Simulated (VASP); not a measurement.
# NaCoO2 (R-3m) in VASP: notebook, part 2 of 2

VASP 6.6.1. The steps go on from the part before.

## (3) Relaxation of cell and atoms, PBEsol, collinear spin, ferromagnetic start

File INCAR:

```
SYSTEM = NaCoO2
  ALGO = Normal
  EDIFF = 1E-6
  EDIFFG = -0.01
  ENCUT = 600
  GGA = PS
  IBRION = 2
  ISIF = 3
  ISMEAR = -1
  ISPIN = 2
  LASPH = .True.
  LCHARG = .False.
  LMAXMIX = 4
  LORBIT = 11
  LREAL = .False.
  LWAVE = .False.
  MAGMOM = 2 0 0 0
  NELM = 150
  NSW = 40
  PREC = Accurate
  SIGMA = 0.05
```

File KPOINTS:

```
k-points
0
Gamma
  8 8 8
  0 0 0
```

File POSCAR:

```
NaCoO2
1.0
    1.4406845822      0.8317796313      5.1466551420
   -1.4406845822      0.8317796313      5.1466551420
    0.0000000000     -1.6635592627      5.1466551420
Co Na O
1 1 2
Direct
    0.5000000000      0.5000000000      0.5000000000
    0.0000000000      0.0000000000      0.0000000000
    0.7694070600      0.7694070600      0.7694070600
    0.2305929400      0.2305929400      0.2305929400
```

Potentials or basis: VASP PAW PBE potentials, release 64 (Co, Na_pv, O).

Launch:

```console
cat potpaw_PBE.64/Co/POTCAR potpaw_PBE.64/Na_pv/POTCAR potpaw_PBE.64/O/POTCAR > POTCAR
mpirun -np 1 vasp_std > vasp.out
```

OUTCAR:

```text
SYSTEM = NaCoO2
   EDIFF = 1E-6
   EDIFFG = -0.01
   ENCUT = 600
   GGA = PS
   IBRION = 2
   ISIF = 3
   ISMEAR = -1
   ISPIN = 2
   LASPH = .True.
   LORBIT = 11
   LREAL = .False.
   NELM = 150
   NSW = 40
   PREC = Accurate

 ion  position               nearest neighbor table
   1  0.500  0.500  0.500-   4 1.93   3 1.93   4 1.93   4 1.93   3 1.93   3 1.93
   2  0.000  0.000  0.000-   3 2.30   4 2.30   3 2.30   3 2.30   4 2.30   4 2.30
   3  0.769  0.769  0.769-   1 1.93   1 1.93   1 1.93   2 2.30   2 2.30   2 2.30
   4  0.231  0.231  0.231-   1 1.93   1 1.93   1 1.93   2 2.30   2 2.30   2 2.30

  LATTYP: Found a trigonal (rhomboedric) cell.
 ALAT       =     5.4088343080
 COS(alpha) =     0.8581071678

  Lattice vectors:

 A1 = (   1.4406845822,   0.8317796313,   5.1466551420)
 A2 = (  -1.4406845822,   0.8317796313,   5.1466551420)
 A3 = (   0.0000000000,  -1.6635592627,   5.1466551420)

Analysis of symmetry for initial positions (statically):
=====================================================================
 Subroutine PRICEL returns:
 Original cell was already a primitive cell.

 Routine SETGRP: Setting up the symmetry group for a
 trigonal (rhombohedral) supercell.

 Subroutine GETGRP returns: Found 12 space group operations
[... 195 lines left out ...]
  Total       -0.1556557     -0.1556557     -0.5615759      0.0000000      0.0000000      0.0000000
  in kB       -6.7394153     -6.7394153    -24.3145087      0.0000000      0.0000000      0.0000000
  external PRESSURE =     -12.5977798 kB  Pullay stress =       0.0000000 kB
[... 107 lines left out ...]
 number of electron      28.0000001 magnetization      -0.0000000

 number of electron      28.0000001 magnetization       0.0000000

 Free energy of the ion-electron system (eV)
  ---------------------------------------------------
  ext. energy  EPLUGINS =         0.00000000
  ---------------------------------------------------
  free energy    TOTEN  =       -25.02116397 eV

  energy without entropy =      -25.02114789  energy(sigma->0) =      -25.02115593

 E-fermi :   6.3965     XC(G=0): -11.8797

 val. band max:        5.9403712033   @ k =   0.5000   0.3750   0.3750
 cond. band min:       6.7933374728   @ k =   0.5000   0.2500   0.2500
 fundamental gap:      0.8529662695
 Fermi energy:         6.3964678032

 spin component 1

 k-point     1 :       0.0000    0.0000    0.0000
  band No.  band energies     occupation
      1     -17.2427      1.00000
      2     -17.0277      1.00000
      3     -17.0277      1.00000
      4     -14.1580      1.00000
      5     -12.0791      1.00000
      6      -0.9342      1.00000
[... 517 lines left out ...]
     18      15.0851      0.00000
     19      17.1665      0.00000

 [... further k-points ...]

 spin component 2

 k-point     1 :       0.0000    0.0000    0.0000
  band No.  band energies     occupation
      1     -17.2427      1.00000
      2     -17.0277      1.00000
      3     -17.0277      1.00000
      4     -14.1580      1.00000
      5     -12.0791      1.00000
      6      -0.9342      1.00000
[... 550 lines left out ...]
  FREE ENERGIE OF THE ION-ELECTRON SYSTEM (eV)
  ---------------------------------------------------
  free  energy   TOTEN  =       -25.0211639652 eV

  energy  without entropy=      -25.0211478944  energy(sigma->0) =      -25.02115593

 reached required accuracy - stopping structural energy minimisation

 total charge

# of ion       s       p       d       tot
------------------------------------------
    1        0.428   0.651   7.320   8.399
    2        0.073   6.015   0.000   6.088
    3        1.548   3.439   0.000   4.987
    4        1.548   3.439   0.000   4.987
--------------------------------------------------
tot          3.597  13.543   7.320  24.460

 magnetization (x)

# of ion       s       p       d       tot
------------------------------------------
    1       -0.000  -0.000  -0.000  -0.000
    2       -0.000   0.000   0.000   0.000
    3       -0.000   0.000   0.000   0.000
    4       -0.000   0.000   0.000   0.000
--------------------------------------------------
tot         -0.000   0.000  -0.000  -0.000
```

OSZICAR:

```text
N       E                     dE             d eps       ncg     rms          rms(c)
DAV:   1     0.282506389273E+03    0.28251E+03   -0.15934E+04  4988   0.213E+03
DAV:   2     0.902754865880E+00   -0.28160E+03   -0.26727E+03  5217   0.461E+02
[... 35 lines left out ...]
DAV:   1    -0.250349852799E+02   -0.15779E-01   -0.72610E-01  5204   0.100E+01    0.916E-01
DAV:   2    -0.250246614796E+02    0.10324E-01   -0.59562E-02  6184   0.373E+00    0.486E-01
DAV:   3    -0.250234908594E+02    0.11706E-02   -0.33303E-02  6860   0.284E+00    0.416E-01
DAV:   4    -0.250213522605E+02    0.21386E-02   -0.89244E-03  6424   0.155E+00    0.101E-01
DAV:   5    -0.250211886727E+02    0.16359E-03   -0.66586E-04  7398   0.281E-01    0.375E-02
DAV:   6    -0.250211646922E+02    0.23980E-04   -0.10979E-04  6712   0.110E-01    0.919E-03
DAV:   7    -0.250211639652E+02    0.72697E-06   -0.47233E-06  5196   0.293E-02
   4 F= -.25021164E+02 E0= -.25021156E+02  d E =-.195740E-02  mag=    -0.0000
```

Wall time 9.6 min (1 thread of Intel Xeon 6975P-C (Granite Rapids), shared host); peak memory 0.48 GiB.

What came out:

* Free energy: -25.0212 eV
* Relaxed volume: 9.26 Å³/atom
* Relaxed cell: a = 5.387 Å, b = 5.387 Å, c = 5.387 Å, α = 31.10°, β = 31.10°, γ = 31.10°
* Space group after relaxing (to 0.05 Å): R-3m (No. 166)
* Energy gained by relaxing: 2.7 meV/atom
* Ionic steps: 4
* Pressure after relaxing: 0.0 GPa
* Largest force after relaxing: 0.007 eV/Å
* Band gap on the k mesh: 0.85 eV, indirect (least direct gap 0.92 eV)
* Net moment: 0.00 μB per cell
* Valence electrons inside the program's atomic spheres: Co 8.40; Na 6.09; O 4.99

Forces on the atoms (eV/Å):
```
Co   0.000  0.000  0.000
Na   0.000  0.000  0.000
O    0.000  0.000  0.007
O    0.000  0.000 -0.007
```

The path:
| step | energy change (eV) | largest force (eV/Å) | pressure (GPa) | volume (Å³) |
| --- | --- | --- | --- | --- |
| 1 | 0.0000 | 0.4372 | -1.26 | 37.00 |
| 2 | -0.0078 | 0.0685 | 2.15 | 36.62 |
| 3 | -0.0087 | 0.0570 | 1.29 | 36.71 |
| 4 | -0.0107 | 0.0070 | 0.00 | 37.02 |

Final structure:
```
Co Na O
1.0
     1.44441    0.83393    5.12252
    -1.44441    0.83393    5.12252
     0.00000   -1.66786    5.12252
Co Na O
1 1 2
Cartesian
  0.0000 0.0000 7.6838
  0.0000 0.0000 15.3675
  0.0000 0.0000 11.8458
  0.0000 0.0000 3.5218
```

Caveat: the starting moments collapsed, and a magnetic state may lie lower; the PAW data sets were made with another functional, which shifts forces and pressure a little.

## (4) Relaxation of cell and atoms, RPBE, collinear spin, ferromagnetic start

File INCAR:

```
SYSTEM = NaCoO2
  ALGO = Fast
  EDIFF = 1E-6
  EDIFFG = -0.01
  ENCUT = 600
  GGA = RP
  IBRION = 2
  ISIF = 3
  ISMEAR = -1
  ISPIN = 2
  LASPH = .TRUE.
  LCHARG = .FALSE.
  LMAXMIX = 4
  LORBIT = 11
  LREAL = .FALSE.
  LWAVE = .FALSE.
  MAGMOM = 2 0 0 0
  NELM = 150
  NSW = 40
  PREC = Accurate
  SIGMA = 0.05
```

File KPOINTS:

```
k-points
0
G
  8 8 8
  0 0 0
```

POSCAR is that of step 3.

Potentials or basis: VASP PAW PBE potentials, release 64 (Co, Na_pv, O).

Launch:

```console
cat potpaw_PBE.64/Co/POTCAR potpaw_PBE.64/Na_pv/POTCAR potpaw_PBE.64/O/POTCAR > POTCAR
mpirun -np 1 vasp_std > vasp.out
```

OUTCAR:

```text
SYSTEM = NaCoO2
   EDIFF = 1E-6
   EDIFFG = -0.01
   ENCUT = 600
   GGA = RP
   IBRION = 2
   ISIF = 3
   ISMEAR = -1
   ISPIN = 2
   LASPH = .TRUE.
   LORBIT = 11
   LREAL = .FALSE.
   NELM = 150
   NSW = 40
   PREC = Accurate

 ion  position               nearest neighbor table
   1  0.500  0.500  0.500-   4 1.93   3 1.93   4 1.93   4 1.93   3 1.93   3 1.93
   2  0.000  0.000  0.000-   3 2.30   4 2.30   3 2.30   3 2.30   4 2.30   4 2.30
   3  0.769  0.769  0.769-   1 1.93   1 1.93   1 1.93   2 2.30   2 2.30   2 2.30
   4  0.231  0.231  0.231-   1 1.93   1 1.93   1 1.93   2 2.30   2 2.30   2 2.30

  LATTYP: Found a trigonal (rhomboedric) cell.
 ALAT       =     5.4088343080
 COS(alpha) =     0.8581071678

  Lattice vectors:

 A1 = (   1.4406845822,   0.8317796313,   5.1466551420)
 A2 = (  -1.4406845822,   0.8317796313,   5.1466551420)
 A3 = (   0.0000000000,  -1.6635592627,   5.1466551420)

Analysis of symmetry for initial positions (statically):
=====================================================================
 Subroutine PRICEL returns:
 Original cell was already a primitive cell.

 Routine SETGRP: Setting up the symmetry group for a
 trigonal (rhombohedral) supercell.

 Subroutine GETGRP returns: Found 12 space group operations
[... 196 lines left out ...]
  Total        2.9893302      2.9893302      2.3909936      0.0000000     -0.0000000      0.0000000
  in kB      129.4288114    129.4288114    103.5226759      0.0000000     -0.0000000      0.0000000
  external PRESSURE =     120.7934329 kB  Pullay stress =       0.0000000 kB
[... 267 lines left out ...]
 number of electron      28.0000001 magnetization       0.0000000

 number of electron      28.0000001 magnetization      -0.0000000

 Free energy of the ion-electron system (eV)
  ---------------------------------------------------
  ext. energy  EPLUGINS =         0.00000000
  ---------------------------------------------------
  free energy    TOTEN  =       -22.00269350 eV

  energy without entropy =      -22.00268342  energy(sigma->0) =      -22.00268846

 E-fermi :   5.7874     XC(G=0): -10.9399

 val. band max:        5.2946318048   @ k =   0.5000   0.3750   0.3750
 cond. band min:       6.2182542757   @ k =   0.5000   0.2500   0.2500
 fundamental gap:      0.9236224710
 Fermi energy:         5.7874146491

 spin component 1

 k-point     1 :       0.0000    0.0000    0.0000
  band No.  band energies     occupation
      1     -17.9819      1.00000
      2     -17.8812      1.00000
      3     -17.8812      1.00000
      4     -14.2145      1.00000
      5     -12.5286      1.00000
      6      -0.8615      1.00000
[... 517 lines left out ...]
     18      14.3766      0.00000
     19      16.4084      0.00000

 [... further k-points ...]

 spin component 2

 k-point     1 :       0.0000    0.0000    0.0000
  band No.  band energies     occupation
      1     -17.9819      1.00000
      2     -17.8812      1.00000
      3     -17.8812      1.00000
      4     -14.2145      1.00000
      5     -12.5286      1.00000
      6      -0.8615      1.00000
[... 550 lines left out ...]
  FREE ENERGIE OF THE ION-ELECTRON SYSTEM (eV)
  ---------------------------------------------------
  free  energy   TOTEN  =       -22.0026934961 eV

  energy  without entropy=      -22.0026834232  energy(sigma->0) =      -22.00268846

 reached required accuracy - stopping structural energy minimisation

 total charge

# of ion       s       p       d       tot
------------------------------------------
    1        0.390   0.560   7.234   8.184
    2        0.061   6.001   0.000   6.062
    3        1.560   3.431   0.000   4.991
    4        1.560   3.431   0.000   4.991
--------------------------------------------------
tot          3.570  13.423   7.234  24.227

 magnetization (x)

# of ion       s       p       d       tot
------------------------------------------
    1        0.000  -0.000   0.000   0.000
    2       -0.000  -0.000   0.000  -0.000
    3       -0.000  -0.000   0.000  -0.000
    4       -0.000  -0.000   0.000  -0.000
--------------------------------------------------
tot          0.000  -0.000   0.000   0.000
```

OSZICAR:

```text
N       E                     dE             d eps       ncg     rms          rms(c)
DAV:   1     0.288093829900E+03    0.28809E+03   -0.16001E+04  4988   0.213E+03
DAV:   2     0.415463986517E+01   -0.28394E+03   -0.26926E+03  5221   0.464E+02
[... 83 lines left out ...]
DAV:   1    -0.220028500011E+02   -0.22726E-03   -0.97476E-03  5408   0.946E-01    0.990E-02
RMM:   2    -0.220027718069E+02    0.78194E-04   -0.43374E-04  4960   0.244E-01    0.827E-02
RMM:   3    -0.220027260025E+02    0.45804E-04   -0.22949E-04  5046   0.155E-01    0.492E-02
RMM:   4    -0.220026947627E+02    0.31240E-04   -0.59237E-05  4752   0.723E-02    0.120E-02
RMM:   5    -0.220026934219E+02    0.13408E-05   -0.98429E-06  4630   0.366E-02    0.633E-03
RMM:   6    -0.220026934961E+02   -0.74229E-07   -0.28721E-06  3754   0.157E-02
   8 F= -.22002693E+02 E0= -.22002688E+02  d E =-.377869E-03  mag=     0.0000
```

Wall time 21 min (1 thread of Intel Xeon 6975P-C (Granite Rapids), shared host); peak memory 0.49 GiB.

Results:

* Free energy: -22.0027 eV
* Relaxed volume: 9.99 Å³/atom
* Relaxed cell: a = 5.545 Å, b = 5.545 Å, c = 5.545 Å, α = 30.93°, β = 30.93°, γ = 30.93°
* Space group after relaxing (to 0.05 Å): R-3m (No. 166)
* Energy gained by relaxing: 25.4 meV/atom
* Ionic steps: 8
* Pressure after relaxing: 0.0 GPa
* Largest force after relaxing: 0.004 eV/Å
* Band gap on the k mesh: 0.92 eV, indirect (least direct gap 0.98 eV)
* Net moment: 0.00 μB per cell
* Valence electrons inside the program's atomic spheres: Co 8.18; Na 6.06; O 4.99

Forces in eV/Å, atoms in the order of the input:
```
Co   0.000  0.000  0.000
Na   0.000  0.000  0.000
O    0.000  0.000  0.004
O    0.000  0.000 -0.004
```

The path:
```tsv
step	energy change (eV)	largest force (eV/Å)	pressure (GPa)	volume (Å³)
1	0.0000	0.1015	12.08	37.00
2	-0.0684	0.6263	-4.59	40.87
3	-0.0898	0.4109	0.27	39.51
4	-0.1001	0.1380	0.12	39.78
5	-0.1014	0.0084	0.02	39.92
6	-0.1014	0.0006	0.05	39.91
7	-0.1017	0.0021	0.13	39.94
8	-0.1018	0.0041	0.01	39.95
```

Final structure:
```
CELL_PARAMETERS angstrom
1.47859 0.85367 5.27547
-1.47859 0.85367 5.27547
0.00000 -1.70733 5.27547
ATOMIC_POSITIONS crystal
Co 0.50000 0.50000 0.50000
Na 0.00000 0.00000 0.00000
O 0.77098 0.77098 0.77098
O 0.22902 0.22902 0.22902
```

Caveat: the starting moments collapsed, and a magnetic state may lie lower; the PAW data sets were made with another functional, which shifts forces and pressure a little.

## (5) Single point, PBE, collinear spin, ferromagnetic start

File INCAR:

```
SYSTEM = NaCoO2
  ALGO = Normal
  EDIFF = 1E-6
  ENCUT = 520
  GGA = PE
  ISIF = 2
  ISMEAR = 0
  ISPIN = 2
  LASPH = .True.
  LCHARG = .False.
  LMAXMIX = 4
  LORBIT = 11
  LREAL = .False.
  LWAVE = .False.
  MAGMOM = 2 0 0 0
  NELM = 100
  PREC = Accurate
  SIGMA = 0.015
```

File KPOINTS:

```
k-points
0
Gamma
  11 11 11
  0 0 0
```

POSCAR is that of step 4.

Launch:

```console
cat potpaw_PBE.64/Co/POTCAR potpaw_PBE.64/Na_pv/POTCAR potpaw_PBE.64/O/POTCAR > POTCAR
mpirun -np 1 vasp_std > vasp.out
```

Wall time 14 min (1 thread of AMD EPYC 7R43 (Zen 3), shared host); peak memory 0.38 GiB.

It converged, with:

```
Free energy                                           : -23.5180 eV
Pressure                                              : 6.5 GPa
Largest force                                         : 0.043 eV/Å
Band gap on the k mesh                                : 0.97 eV, indirect (least direct gap 1.06 eV)
Net moment                                            : 0.00 μB per cell
Valence electrons inside the program's atomic spheres : Co 8.34; Na 6.09; O 5.01
```

Forces on the atoms (eV/Å):
```
Co   0.000  0.000  0.000
Na   0.000  0.000  0.000
O    0.000  0.000  0.043
O    0.000  0.000 -0.043
```

Stress tensor (GPa, compression positive):
```
7.44 0.00 0.00
0.00 7.44 0.00
0.00 0.00 4.77
```

Levels at points of the mesh, in eV from the valence-band top:
Spin up:
| k point | band 11 | band 12 | band 13 | band 14 | band 15 | band 16 | band 17 | band 18 |
| --- | --- | --- | --- | --- | --- | --- | --- | --- |
| (0.00, 0.00, 0.00) | -2.13 | -1.19 | -1.19 | -0.24 | 2.03 | 2.03 | 4.05 | 8.21 |
Spin down:
| k point | band 12 | band 13 | band 14 | band 15 | band 16 | band 17 |
| --- | --- | --- | --- | --- | --- | --- |
| (0.00, 0.00, 0.00) | -1.19 | -1.19 | -0.24 | 2.03 | 2.03 | 4.05 |

Caveat: the starting moments collapsed, and a magnetic state may lie lower; an odd mesh through Γ misses points on the zone boundary, where band edges often lie.

## (6) Single point, PBE, collinear spin, ferromagnetic start

File INCAR:

```
SYSTEM = NaCoO2
ALGO = Normal
EDIFF = 1E-6
ENCUT = 520
GGA = PE
ISIF = 2
ISMEAR = 0
ISPIN = 2
LASPH = .TRUE.
LCHARG = .TRUE.
LELF = .TRUE.
LMAXMIX = 4
LORBIT = 11
LREAL = .FALSE.
LVHAR = .TRUE.
LWAVE = .FALSE.
MAGMOM = 2 0 0 0
NBANDS = 26
NELM = 120
PREC = Accurate
SIGMA = 0.028999999999999998
```

File KPOINTS:

```
k-points
0
G
  11 11 11
  0 0 0
```

POSCAR is that of step 5.

Potentials or basis: VASP PAW PBE potentials, release 64 (Co, Na_pv, O).

Launch:

```console
cat potpaw_PBE.64/Co/POTCAR potpaw_PBE.64/Na_pv/POTCAR potpaw_PBE.64/O/POTCAR > POTCAR
mpirun -np 1 vasp_std > vasp.out
```

Run time: 14 min. Hardware: 1 thread of AMD EPYC 7R43 (Zen 3), shared host; peak memory 0.41 GiB.

It converged, with:

* Free energy: -23.5180 eV
* Pressure: 6.5 GPa
* Largest force: 0.043 eV/Å
* Band gap on the k mesh: 0.97 eV, indirect (least direct gap 1.06 eV)
* Net moment: 0.00 μB per cell
* Valence electrons inside the program's atomic spheres: Co 8.34; Na 6.09; O 5.01

Forces in eV/Å, atoms in the order of the input:
```
Co   0.000  0.000  0.000
Na   0.000  0.000  0.000
O    0.000  0.000  0.043
O    0.000  0.000 -0.043
```

Stress tensor (GPa, compression positive):
```
7.44 0.00 0.00
0.00 7.44 0.00
0.00 0.00 4.77
```

Levels at points of the mesh, in eV from the valence-band top:
Spin up:
```
           k point  band 12  band 13  band 14  band 15  band 16  band 17
(0.00, 0.00, 0.00)    -1.19    -1.19    -0.24     2.03     2.03     4.05
```
Spin down:
| k point | band 11 | band 12 | band 13 | band 14 | band 15 | band 16 | band 17 | band 18 |
| --- | --- | --- | --- | --- | --- | --- | --- | --- |
| (0.00, 0.00, 0.00) | -2.13 | -1.19 | -1.19 | -0.24 | 2.03 | 2.03 | 4.05 | 8.21 |

Caveat: the starting moments collapsed, and a magnetic state may lie lower; an odd mesh through Γ misses points on the zone boundary, where band edges often lie.
